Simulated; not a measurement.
What does this script print? It uses the program's Python interface.

`smear_csmg3.py`
```python
'''How the energy of CsMg3 depends on the smearing.'''

import dft as az
import numpy as np

vectors = np.array([
    [3.752604, 0.0, 0.0],
    [0.0, 4.900757, 0.0],
    [0.0, 0.0, 8.434517],
])
structure = (
    az.Lattice.of(vectors)
    .atom('Cs', (0.5, 0.0, 0.137593))
    .atom('Mg', (0.0, 0.0, 0.664189))
    .atom('Mg', (0.0, 0.5, 0.44918))
    .atom('Mg', (0.5, 0.5, 0.749038))
)

setup = (
    structure.calculation()
    .kpoints(7, 5, 3)
    .functional('pbesol')
    .stress()
)

rows = []
for value in [0.5, 0.3, 0.2, 0.1]:
    r = setup.occupations('methfessel_paxton', width=value).run(threads=1).report
    rows.append((value, r['free_energy_ev'] / len(r['lattice']['sites']), r['n_iterations'], sum(r['stress_gpa'][i][i] for i in range(3)) / 3, r['n_kpoints']))

print('  width (eV)   F/atom (eV)    iterations       P (GPa)      k-points')
for row in rows:
    print(f'{str(row[0]):>12s}  {row[1]:12.5f}  {row[2]:12d}  {row[3]:12.3f}  {row[4]:12d}')

# the last row is the reference
for row in rows[:-1]:
    shift = 1000 * (row[1] - rows[-1][1])
    print(f'{row[0]}: {shift:+.2f} meV/atom' + ('  (within 5 meV)' if abs(shift) < 5 else ''))
```

```console
$ python smear_csmg3.py
DeckWarning: basis.ecutwfc = 420 eV, auto-derived from the records' recommended cutoffs: set by Cs (normal level)
  width (eV)   F/atom (eV)    iterations       P (GPa)      k-points
         0.5   -2830.22666             7        -0.601            24
         0.3   -2830.22337             7        -0.603            24
         0.2   -2830.22172             7        -0.599            24
         0.1   -2830.22074             7        -0.591            24
0.5: -5.93 meV/atom
0.3: -2.63 meV/atom  (within 5 meV)
0.2: -0.98 meV/atom  (within 5 meV)
```
(Warnings from the package without file and line.)

Going from 0.1 to 0.5 eV changes F by -5.9 meV an atom. This scheme is built to cancel the term in the square of the width, so the shifts stay small and are partly the mesh's error. The pressure moves from -0.59 to -0.60 GPa.

What to keep in mind:
- The mesh is modest for a metal, so energies can be off by several to tens of meV an atom and pressures by half a GPa or more; differences at equal mesh fare better.
- The narrowest width needs the finest mesh, so the last row is no converged reference.
- Pressure is positive in compression.
- This cell is a computed structure, which may not be the phase found in nature.
- Wall time of the script: 26 s on 1 thread of Arm Neoverse V2, on a shared host, peak memory 0.43 GiB.
